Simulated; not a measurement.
## Competing collinear orders in MnSe (F-43m)

```
Mn Se
1.0
     0.00000    2.91000    2.91000
    -2.91000    2.91000    0.00000
    -2.91000   -2.91000    5.82000
Mn Se
2 2
Direct
  0.00000 0.00000 0.00000
  0.00000 0.50000 0.50000
  0.75000 0.62500 0.87500
  0.75000 0.12500 0.37500
```

The source of the geometry is a structure as deposited in COD, repeated to hold the magnetic orders; atoms and cell stay fixed.

Settings: PBE, 10×10×10 k mesh, Fermi–Dirac smearing of 0.03 eV. PAW means the program on its default frozen-core files; LAPW is all-electron LAPW. Site moments are integrated in spheres about the atoms, whose radii differ between the methods. Start moments of the first PAW run (μB): Mn1 4, Mn2 4.

Energies count from the run that starts all moments parallel. Patterns list the atoms that start with 0.5 μB or more.

| start | ΔF PAW (meV/atom) | ΔF LAPW (meV/atom) | largest moment, PAW (μB) | M, PAW (μB/cell) | order at the end, PAW | P, PAW (GPa) |
| --- | --- | --- | --- | --- | --- | --- |
| Mn1↑, Mn2↑ | 0.0 | 0.0 | ? | 9.83 | kept | 2.8 |
| Mn1↑, Mn2↓ | -100.5 | -100.5 | 4.07 | 0.00 | kept | 0.4 |
| no spin polarisation | ? | – | 0.00 | 0.00 | – | -15.2 |

Q: Give the missing entry: row "no spin polarisation", column "ΔF PAW (meV/atom)".

A: +848.8.

Q: What belongs in the row "Mn1↑, Mn2↑", column "largest moment, PAW (μB)"?

A: 4.21.

Q: Map the PAW energies of the orders that kept their pattern on E = −Σ J s_i s_j over ordered pairs, with couplings only between Mn atoms 4.12 Å apart. What J follows?

A: Per Mn atom, ΔE = Σ J·(n_parallel state − n_order), where n is the mean of Σ s_i s_j over a shell: Mn1↑, Mn2↓ has ΔE = -201.1 meV and Δn = 12.0. This gives J(4.12 Å) = -16.76 meV, which fits exactly since there are as many orders as couplings. All other shells are lumped into these numbers, so they are effective couplings.

The lowest of these ends as follows. Site moments (μB): Mn1 4.07, Mn2 -4.07, Se3 0.04, Se4 -0.04. Cell moment 0.00 μB. Orders of other supercells weren't tried and can lie lower.

The runs typed with the search for lower states off end where their start leads. The magnetic state is the one that this cell and start allow. It needn't be the compound's measured order, which may need a larger cell or be absent.

Cost: 5 timed runs behind this (inputs of 4 atoms) took 20 s to 7.2 min of wall time each (median 60 s), on 2 threads of Arm Neoverse V2. Launch command: `dft run input.yaml --threads 2 --pin off --max-ram 6144MiB --backend cpu --events-out ev --progress --plain --runs-dir out`. The hosts were shared, so the times are rough. The program was a development build.
